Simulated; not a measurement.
# SiC: Ti on a Si site

Theory: DFT PBEsol, scalar-relativistic, plane waves, PAW. Settings: 420 eV cutoff, 2×2×2 k-mesh, Gaussian smearing of 0.01 eV, collinear spin.

Host crystal, relaxed:

```cif
data_structure
_symmetry_space_group_name_H-M 'P 1'
_symmetry_Int_Tables_number 1
_cell_length_a 3.0780
_cell_length_b 3.0780
_cell_length_c 10.0757
_cell_angle_alpha 90.000
_cell_angle_beta 90.000
_cell_angle_gamma 120.000
_cell_volume 82.67
loop_
_atom_site_label
_atom_site_type_symbol
_atom_site_fract_x
_atom_site_fract_y
_atom_site_fract_z
_atom_site_occupancy
Si1 Si 0.66667 0.33333 0.93783 1
Si2 Si 0.33333 0.66667 0.43783 1
Si3 Si 0.00000 0.00000 0.68790 1
Si4 Si 0.00000 0.00000 0.18790 1
C1 C 0.66667 0.33333 0.74982 1
C2 C 0.33333 0.66667 0.24982 1
C3 C 0.00000 0.00000 0.50045 1
C4 C 0.00000 0.00000 0.00045 1
```

Supercell of 32 atoms, rows in host cell vectors: 0 -2 0; -2 0 0; 0 0 -1. Atoms relax at the host's cell from a start displaced at random by 0.06 Å near the defect, so other minima may exist. The cell is small, so energies carry finite-size errors of tenths of an eV. The host's Kohn–Sham gap is 2.12 eV.

Starting moments were lost in some runs.

Defect: Ti on a Si site at (0.667, 0.333, 0.938) of the host cell, charge 0.

(1) Give the relaxed supercell.

## Answers

(1)
```
CELL_PARAMETERS angstrom
3.07804 -5.33132 0.00000
-6.15607 0.00000 0.00000
0.00000 0.00000 -10.07570
ATOMIC_POSITIONS crystal
Ti 0.33261 0.16605 0.06453
Si 0.83270 0.16628 0.06181
Si 0.33238 0.66593 0.06177
Si 0.83271 0.66594 0.06179
Si 0.16581 0.33309 0.56154
Si 0.66647 0.33310 0.56153
Si 0.16578 0.83242 0.56152
Si 0.66604 0.83289 0.56185
Si 0.50019 0.50116 0.31364
Si 0.99938 0.49953 0.31127
Si 0.50017 0.99867 0.31366
Si 0.99772 0.99870 0.31364
Si 0.99814 0.99889 0.80960
Si 0.49986 0.99883 0.80959
Si 0.99929 0.49943 0.81170
Si 0.49992 0.50066 0.80959
C 0.33273 0.16622 0.26191
C 0.83244 0.16567 0.25017
C 0.33320 0.66642 0.25016
C 0.83244 0.66644 0.25016
C 0.16569 0.33313 0.74951
C 0.66659 0.33308 0.74951
C 0.16563 0.83216 0.74950
C 0.66600 0.83283 0.74728
C 0.50002 0.50086 0.50051
C 0.99936 0.49953 0.49858
C 0.50001 0.99889 0.50051
C 0.99805 0.99890 0.50050
C 0.98529 0.99242 0.99517
C 0.50621 0.99238 0.99514
C 0.99926 0.49939 0.99960
C 0.50623 0.51331 0.99513
```
Around the defect: 3 C at 1.98 Å, 1 C at 1.99 Å. The run ended with a moment of 0.00 μB, which may not be the ground spin state.

Cost: 3 runs of about 14 core-minutes in all, on Intel Xeon Processor @ 2.50GHz (Skylake/Cascade Lake) (shared hosts).